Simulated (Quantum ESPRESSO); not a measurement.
## YTe under changes of volume

One of the cells (28.094 Å³/atom); the others are scaled copies at fixed shape and fractional positions:

```
Te Y
1.0
     0.00000    3.04000    3.04000
     3.04000    0.00000    3.04000
     3.04000    3.04000    0.00000
Te Y
1 1
Cartesian
  0.0000 0.0000 0.0000
  3.0400 3.0400 3.0400
```

```yaml
Program: Quantum ESPRESSO 7.5
Functional: PBE
Potentials_or_basis: SSSP 1.3 efficiency PBE
Cutoff: 748 eV
Density_cutoff: 5987 eV
k_mesh: 8 × 8 × 8
Occupations: fermi-dirac, width 0.05 eV
Spin: no spin polarisation
```

| volume (Å³/atom) | energy over the lowest point (meV/atom) | pressure (GPa) |
| --- | --- | --- |
| 26.409 | 67.30 | 8.1 |
| 26.971 | 42.17 | 6.2 |
| 27.533 | 23.47 | 4.5 |
| 28.094 | 10.58 | 2.9 |
| 28.656 | ? | ? |
| 29.218 | 0.00 | 0.2 |
| 29.780 | 1.33 | -0.9 |

Problem. What does the run at 28.656 Å³/atom give?

Solution. Energy over the lowest point 2.93 meV/atom; pressure 1.5 GPa.

Worked out: A Birch-Murnaghan fit of order 3 (a polynomial in V^(-2/3)) to the other rows has its minimum at 29.31 Å³/atom with B0 = V·E''(V) = 62 GPa and B' = 4.3. It gives 2.93 meV/atom at 28.656 Å³/atom, against the run's 2.93, and -dE/dV = 1.5 GPa, against 1.5.

Energies are extrapolated to zero smearing.

Time and hardware: 7 timed runs behind this (PBE single point; inputs of 2 atoms) took 24 to 25 s of wall time each (median 25 s), on one thread of Arm Neoverse V2. Launch command: `OMP_NUM_THREADS=1 pw.x -in pw.in > pw.out`. The hosts were shared, so the times are rough.
